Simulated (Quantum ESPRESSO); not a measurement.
## InAs under changes of volume

One of the cells (28.529 Å³/atom); the others are scaled copies at fixed shape and fractional positions:

```
In As
1.0
     4.31140    0.00000    0.00000
    -2.15570    3.73378    0.00000
     0.00000    0.00000    7.08879
In As
2 2
Direct
  0.33333 0.66667 0.00059
  0.66667 0.33333 0.50059
  0.33333 0.66667 0.37491
  0.66667 0.33333 0.87491
```

Measurements of this composition are mostly on another form, of space group No. 216.

| Item | Value |
| --- | --- |
| Program | Quantum ESPRESSO 7.5 |
| Functional | PBEsol |
| Potentials or basis | PseudoDojo 0.4.1 SR PBEsol standard |
| Cutoff | 1143 eV |
| Density cutoff | 4572 eV |
| k mesh | 6 × 6 × 3 |
| Occupations | fermi-dirac, width 0.05 eV |
| Spin | no spin polarisation |

```csv
volume (Å³/atom),energy over the lowest point (meV/atom),pressure (GPa),largest force (eV/Å)
26.817,13.85,3.3,0.026
27.387,4.64,1.9,0.021
27.958,?,?,?
28.529,0.00,-0.5,0.011
29.099,3.59,-1.5,0.006
29.670,10.54,-2.4,0.002
30.240,20.49,-3.2,0.002
```

Question: What does the run at 27.958 Å³/atom give?

Answer: Energy over the lowest point 0.20 meV/atom; pressure 0.6 GPa; largest force 0.016 eV/Å.

Worked out: A Birch-Murnaghan fit of order 3 (a polynomial in V^(-2/3)) to the other rows has its minimum at 28.27 Å³/atom with B0 = V·E''(V) = 55 GPa and B' = 4.8 at fixed shape and positions, which overstates the stiffness. It gives 0.19 meV/atom at 27.958 Å³/atom, against the run's 0.20, and -dE/dV = 0.6 GPa, against 0.6.

Energies are extrapolated to zero smearing.

Run times: 7 timed runs behind this (PBEsol single point; inputs of 4 atoms) needed 57 to 59 s of wall time each (median 58 s), on one thread of Intel Xeon Platinum 8488C (Sapphire Rapids). Launch command: `OMP_NUM_THREADS=1 pw.x -in pw.in > pw.out`. The hosts were shared with other jobs.
